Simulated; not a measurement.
Crystal: Nb2SnC.

```
Sn Nb C
1.0
     3.28321    0.00000    0.00000
    -1.64160    2.84334    0.00000
     0.00000    0.00000   13.76861
Sn Nb C
2 4 2
Direct
  0.66667 0.33333 0.25000
  0.33333 0.66667 0.75000
  0.66667 0.33333 0.91668
  0.66667 0.33333 0.58332
  0.33333 0.66667 0.41668
  0.33333 0.66667 0.08332
  0.00000 0.00000 0.50000
  0.00000 0.00000 0.00000
```

The cell comes from a database or a generator and needn't be the stable form of this composition.

A run of the program on this cell left the log below. Logs are shortened: lines on timing, memory, paths and dates and some standing lists are left out, and cuts for length are marked.

```text
Warning: RAYON_NUM_THREADS=4 ignored (pool sized by the plan → 4); use --threads N
Engine: dft, aarch64-unknown-linux-gnu
Pseudopotentials: kind: paw
Pseudopotential: Sn, paw, valence charge 14, recommended cutoff 420 eV (normal), Sn.paw
Pseudopotential: Nb, paw, valence charge 13, recommended cutoff 420 eV (normal), Nb.paw
Pseudopotential: C, paw, valence charge 4, recommended cutoff 420 eV (normal), C.paw
Functional definition: PBEsol
  exchange = pbesol_x
  correlation = pbesol_c
Crystal: 8 atoms, lattice volume = 128.534 Å³
Basis set: ecut = 420 eV, 2567 PW (Γ), exchange–correlation on 48×48×192 points (8 copies of the dense FFT grid, shifted against one another)
Bands: 53, of which v1, the nominal top of the filled ones, is band 44 counted from 1 (43 counted from 0)
Symmetry: 24 space group operations
[... 126 lines left out ...]
  atom   8  C     -0.00000000    -0.00000000     0.00000000
  max |Σ_I F_I| component: 8.33e-17 eV/Å
--- Stress (GPa, compression-positive) ---
        0.009634      -0.000000       0.000000
        0.000000       0.009634       0.000000
        0.000000       0.000000      -0.027428
  P = ⅓ Tr σ = -0.0027 GPa (-0.027 kbar)
--- Band table (eV; the first three rows and the last of 24) ---
  k-point 0: bands = ["-38.1930", "-38.1929", "-38.0670", "-38.0668", "-14.7322", "-14.7241", "-14.0954", "-14.0954", "-14.0953", "-14.0953", "-14.0385", "-14.0289", "-13.9816", "-13.9816", "-13.9815", "-13.9815", "-4.5956", "-4.5956", "-4.5955", "-4.5955", "-4.5136", "-4.5131", "-4.4068", "-4.4068", "-4.4068", "-4.4068", "4.7900", "5.1754", "6.1703", "6.8631", "10.2062", "10.8814", "12.4584", "12.4584", "12.4894", "12.4894", "13.2078", "13.8619", "16.1069", "16.1069", "16.1234", "16.1234", "16.3220", "16.5371", "17.5286", "17.5286", "17.7807", "17.7807", "19.0189", "19.0189", "19.0587", "19.0587", "20.0069"]
  k-point 1: bands = ["-38.1929", "-38.1929", "-38.0669", "-38.0669", "-14.7282", "-14.7282", "-14.0953", "-14.0953", "-14.0953", "-14.0953", "-14.0337", "-14.0337", "-13.9816", "-13.9816", "-13.9816", "-13.9816", "-4.5955", "-4.5955", "-4.5955", "-4.5955", "-4.5133", "-4.5133", "-4.4068", "-4.4068", "-4.4068", "-4.4068", "4.9469", "4.9469", "6.5411", "6.5411", "10.5334", "10.5334", "12.4737", "12.4737", "12.4737", "12.4737", "13.5458", "13.5458", "16.1154", "16.1154", "16.1154", "16.1154", "16.4398", "16.4398", "17.6485", "17.6485", "17.6485", "17.6485", "19.0390", "19.0390", "19.0390", "19.0390", "20.0324"]
  k-point 2: bands = ["-38.1834", "-38.1832", "-38.0640", "-38.0638", "-14.7159", "-14.7091", "-14.1920", "-14.1893", "-14.1204", "-14.1202", "-14.0337", "-14.0320", "-14.0092", "-14.0041", "-13.9848", "-13.9846", "-4.6012", "-4.6011", "-4.5709", "-4.5708", "-4.4968", "-4.4963", "-4.4202", "-4.4197", "-4.4099", "-4.4099", "4.9981", "5.3142", "6.3993", "6.9463", "10.5093", "11.1454", "11.8929", "12.3120", "12.5492", "12.5755", "13.7300", "13.9102", "15.6817", "15.7569", "16.2135", "16.2633", "16.3079", "16.5369", "16.8769", "17.4210", "17.4554", "17.7379", "19.0778", "19.1450", "19.1539", "19.2430", "20.6005"]
  k-point 23: bands = ["-38.0690", "-38.0690", "-38.0689", "-38.0689", "-14.5817", "-14.5817", "-14.5687", "-14.5687", "-14.5678", "-14.5678", "-14.2541", "-14.2541", "-14.0891", "-14.0891", "-14.0886", "-14.0886", "-4.5022", "-4.5022", "-4.4961", "-4.4961", "-4.4877", "-4.4877", "-4.4793", "-4.4793", "-4.3687", "-4.3687", "6.0435", "6.0435", "10.6697", "10.6697", "11.8310", "11.8310", "12.2671", "12.2671", "12.8333", "12.8333", "13.4869", "13.4869", "13.7188", "13.7188", "14.4034", "14.4034", "15.9013", "15.9013", "16.6933", "16.6933", "18.1753", "18.1753", "18.6193", "18.6193", "19.0429", "19.0429", "20.2150"]
--- Relaxed structure (5 steps of the walk, 5 accepted, 1 SCFs on fresh bases) ---
  F+E_penalty+E_count = -30378.95501067 eV   max|allowed force component| = 1.136e-3 eV/Å   (the final SCF, on the basis selected at the relaxed cell)
  cell:  # Å, volume = 124.5395 Å³
    - [3.2329402297598895, 0.0, 0.0]
    - [-1.6164701148799447, 2.799808367888764, 0.0]
    - [0.0, 0.0, 13.75882005703086]
  atoms:
    - { symbol: Sn, position: [0.6666666666666666, 0.3333333333333333, 0.24999999999999997] }
    - { symbol: Sn, position: [0.3333333333333333, 0.6666666666666666, 0.75] }
    - { symbol: Nb, position: [0.6666666666666666, 0.3333333333333333, 0.9174845381661452] }
    - { symbol: Nb, position: [0.6666666666666666, 0.3333333333333333, 0.5825154618338549] }
    - { symbol: Nb, position: [0.3333333333333333, 0.6666666666666666, 0.4174845381661451] }
    - { symbol: Nb, position: [0.3333333333333333, 0.6666666666666666, 0.08251546183385486] }
    - { symbol: C, position: [-2.1904207716764083e-34, 1.0001460275311165e-34, 0.49999999999999994] }
    - { symbol: C, position: [-6.366716782750496e-35, -1.1465518834130919e-35, -2.0981744599268112e-35] }
```

Problem. What input gives this log?

Solution. Relaxation of cell and atoms with PBEsol, no spin polarisation. The files as run (others can give the same):

input.yaml
```yaml
crystal:
  lattice:
    - [3.2832070688, 0.0, 0.0]
    - [-1.6416035344, 2.8433407275, 0.0]
    - [0.0, 0.0, 13.76861158]
  atoms:
    - { symbol: Sn, position: [0.6666666667, 0.3333333333, 0.25] }
    - { symbol: Sn, position: [0.3333333333, 0.6666666667, 0.75] }
    - { symbol: Nb, position: [0.6666666667, 0.3333333333, 0.91668429] }
    - { symbol: Nb, position: [0.6666666667, 0.3333333333, 0.58331571] }
    - { symbol: Nb, position: [0.3333333333, 0.6666666667, 0.41668429] }
    - { symbol: Nb, position: [0.3333333333, 0.6666666667, 0.08331571] }
    - { symbol: C, position: [0.0, 0.0, 0.5] }
    - { symbol: C, position: [0.0, 0.0, 0.0] }
hamiltonian:
  xc: pbesol
  pseudopotentials: { kind: paw }
kpoints:
  mp_grid: { grid: [9, 9, 2] }
scf:
  occupations: { method: fermi_dirac, width: 0.05 }
output:
  forces: true
  stress: true
  eigenvalues: true
relax:
  f_tol: 0.01
  max_steps: 40
  cell: { stress_tol: 0.05 }
```

Potentials or basis: built-in PAW.
The run is started by
```console
$ dft run input.yaml --threads 4 --pin off --max-ram 11264MiB --backend cpu --events-out ev --progress --plain --runs-dir out
```

Caveat: the plane-wave basis is chosen anew once the cell has moved, so the energies of steps on either side of that aren't comparable; the PAW data sets come from PBE, with cores solved anew for the run's functional, which leaves a small shift of forces and pressure.

Time and hardware: the PBEsol cell relaxation behind this (8 atoms in its input) needed 14 s on 4 threads of Arm Neoverse V2, with a peak memory of 0.57 GiB. The host was shared with other jobs. The program was a development build.
